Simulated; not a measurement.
Crystal: SnSb (Stistaite).

```
CELL_PARAMETERS angstrom
2.15341 1.24327 3.57375
-2.15341 1.24327 3.57375
0.00000 -2.48655 3.57375
ATOMIC_POSITIONS crystal
Sb 0.50000 0.50000 0.50000
Sn 0.00000 0.00000 0.00000
```

* Program: an electronic-structure code
* Task: relaxation of cell and atoms
* Functional: PBE
* Potentials or basis: all-electron LAPW, relativistic spinors
* Basis error allowed: 0.001 eV/atom
* k mesh: 6 × 6 × 6
* Occupations: fermi-dirac, width 0.05 eV
* Spin: spin-orbit coupling, no magnetisation

At the start: volume 28.70 Å³/atom.

Q: Where does the relaxation end?

A: Over 5 steps the energy falls by 6.1 meV/atom and the volume is 29.69 Å³/atom (+3.4 %); space group Fm-3m (No. 225, to 0.05 Å).

The path:
```
step  energy change (eV)  largest force (eV/Å)  volume (Å³)
   1              0.0000                0.0000        57.41
   2             -0.0091                0.0000        60.45
   3             -0.0121                0.0000        59.45
   4             -0.0121                0.0000        59.37
   5             -0.0121                0.0000        59.37
```

Final structure:
```xyz
2
Lattice="2.1894 1.2641 3.5755 -2.1894 1.2641 3.5755 0.0000 -2.5281 3.5755" Properties=species:S:1:pos:R:3 pbc="T T T"
Sb    0.0000    0.0000    5.3633
Sn    0.0000    0.0000    0.0000
```

Caveat: the k mesh is thin for a metal, which can move the energy by tens of meV per atom.

Cost: the PBE cell relaxation with spin-orbit coupling behind this (2 atoms in its input) took 3.5 min of wall time on one thread of Arm Neoverse V2, with a peak memory of 0.53 GiB. Command: `dft run input.yaml --threads 1 --pin off --max-ram 3072MiB --backend cpu --events-out ev --progress --plain --runs-dir out`. The host was shared with other jobs. The program was a development build.
